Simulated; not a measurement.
# Sensitivity of the gradients in BaH2 with Zn replacing Ba to the input

Cell: a supercell of BaH2 (space group Pnma) built from a computed structure from the Materials Project (it need not be an observed phase), with all atoms left at the host's positions.

Space group Cm (No. 8); a = 20.8890, b = 8.3566, c = 13.6856 Å, β = 130.93°.

| site | Wyckoff | site symmetry | x | y | z |
| --- | --- | --- | --- | --- | --- |
| Zn | 2a | m | 0.3186 | 0.0000 | 0.8133 |
| Ba2 | 2a | m | 0.3186 | 0.5000 | 0.3133 |
| Ba3 | 2a | m | 0.8186 | 0.0000 | 0.8133 |
| Ba4 | 2a | m | 0.3186 | 0.0000 | 0.3133 |
| Ba5 | 4b | 1 | 0.4314 | 0.2500 | 0.1867 |
| Ba6 | 4b | 1 | 0.4314 | 0.7500 | 0.6867 |
| Ba9 | 2a | m | 0.1814 | 0.0000 | 0.9262 |
| Ba10 | 2a | m | 0.6814 | 0.0000 | 0.4262 |
| Ba11 | 2a | m | 0.1814 | 0.5000 | 0.9262 |
| Ba12 | 2a | m | 0.1814 | 0.0000 | 0.4262 |
| Ba13 | 4b | 1 | 0.5686 | 0.2500 | 0.0738 |
| Ba14 | 4b | 1 | 0.0686 | 0.2500 | 0.5738 |
| H17 | 2a | m | 0.4654 | 0.0000 | 0.0763 |
| H18 | 2a | m | 0.4654 | 0.5000 | 0.5763 |
| H19 | 2a | m | 0.4654 | 0.5000 | 0.0763 |
| H20 | 2a | m | 0.9654 | 0.5000 | 0.5763 |
| H21 | 4b | 1 | 0.2846 | 0.2500 | 0.9237 |
| H22 | 4b | 1 | 0.2846 | 0.7500 | 0.4237 |
| H25 | 2a | m | 0.5346 | 0.0000 | 0.3955 |
| H26 | 2a | m | 0.5346 | 0.5000 | 0.8955 |
| H27 | 2a | m | 0.0346 | 0.0000 | 0.3955 |
| H28 | 2a | m | 0.5346 | 0.0000 | 0.8955 |
| H29 | 4b | 1 | 0.2154 | 0.2500 | 0.6045 |
| H30 | 4b | 1 | 0.2154 | 0.7500 | 0.1045 |
| H33 | 4b | 1 | 0.5892 | 0.2500 | 0.2868 |
| H34 | 4b | 1 | 0.0892 | 0.2500 | 0.7868 |
| H37 | 2a | m | 0.1608 | 0.0000 | 0.7132 |
| H38 | 2a | m | 0.6608 | 0.0000 | 0.2132 |
| H39 | 2a | m | 0.1608 | 0.5000 | 0.7132 |
| H40 | 2a | m | 0.1608 | 0.0000 | 0.2132 |
| H41 | 4b | 1 | 0.4108 | 0.2500 | 0.8583 |
| H42 | 4b | 1 | 0.9108 | 0.2500 | 0.3583 |
| H45 | 2a | m | 0.3392 | 0.0000 | 0.1417 |
| H46 | 2a | m | 0.8392 | 0.0000 | 0.6417 |
| H47 | 2a | m | 0.3392 | 0.5000 | 0.1417 |
| H48 | 2a | m | 0.3392 | 0.0000 | 0.6417 |

One atom of each set is listed; the run and its k-mesh use a cell of 48 atoms with edges of 11.25, 11.25, 11.25 Å.

Reference run. The numbers come from a DFT calculation (PBE, plane waves and PAW, scalar-relativistic, 420 eV cutoff, Γ-centred 3×3×3 k-points, Fermi–Dirac smearing 0.01 eV).

**Question.** The input is changed as follows: `scf.eigensolver.kind`: not typed → davidson; `basis.precision`: not typed → f64; `basis.ecutwfc`: not typed → 14.7 Ry. What happens to V_zz (10²¹ V/m²) and η?

**Answer.** 

```tsv
site	V_zz reference	η reference	V_zz changed	η changed
Zn	0.75	1.00	-0.75	0.86
Ba2	5.26	0.80	5.39	0.82
Ba3	-5.28	0.61	-5.44	0.58
Ba4	4.95	0.92	5.03	0.93
Ba5	5.76	0.84	5.91	0.84
Ba6	5.40	0.70	5.50	0.71
Ba9	5.46	0.88	5.64	0.88
Ba10	5.15	0.78	5.22	0.79
Ba11	4.63	0.91	4.72	0.92
Ba14	-4.70	0.85	-4.81	0.84
H37	-0.14	0.02	-0.22	0.17
H41	-0.15	0.47	-0.24	0.24
```

The largest change of V_zz along a kept axis is on Ba9, from 5.46 to 5.64. In per cent, |V_zz| changes by +1 to +3 on Ba (all sites that start above 0.5, bar those whose gradient vanishes or changes sign or whose main axis turns by over 40°). Where |V_zz| stays above 0.1 and the axes keep their order, η moves most on H41, from 0.47 to 0.24. On Zn, H45, H40, H46, H30, H19 (not all in the table) the largest principal value lies along another axis in the second run, so the two V_zz can't be compared directly. The table leaves out 24 of the 36 sites, with |V_zz| up to 4.49; their tensors move by 0.10 at most along any direction. The statements above cover all sites. SCF iterations: 8 and 8. New warnings: cutoff below recommended. In the changed run the cutoff of 200 eV lies below the one recommended for these PAW files, so its values aren't converged ones.

On the reference run: The defect repeats with the cell of 48 atoms, so it feels its images: sites between two images don't show the values beside a lone defect, and zeros or small values of η there can come from the images' arrangement. Ba and H carry a gradient in the pure host already, so the values there aren't the defect's effect alone. Without spin–orbit coupling (the program notes it for Ba) the gradients can shift by some per cent, and by up to a factor of two, as the program warns. The neighbours have not yet relaxed around the defect (largest force 0.55 eV/Å), so a real crystal will differ.

Of two timed runs behind this (inputs of 48 atoms), the shorter took 2.4 min of wall time and the longer 5.3 min, on one thread of Intel Xeon Platinum 8259CL (Skylake/Cascade Lake). Launch command: `dft run input.yaml --threads 1 --pin off --max-ram 3072MiB --backend cpu --events-out ev --progress --plain --runs-dir out`. The machines were shared, so the times are rough. The program was a development build.
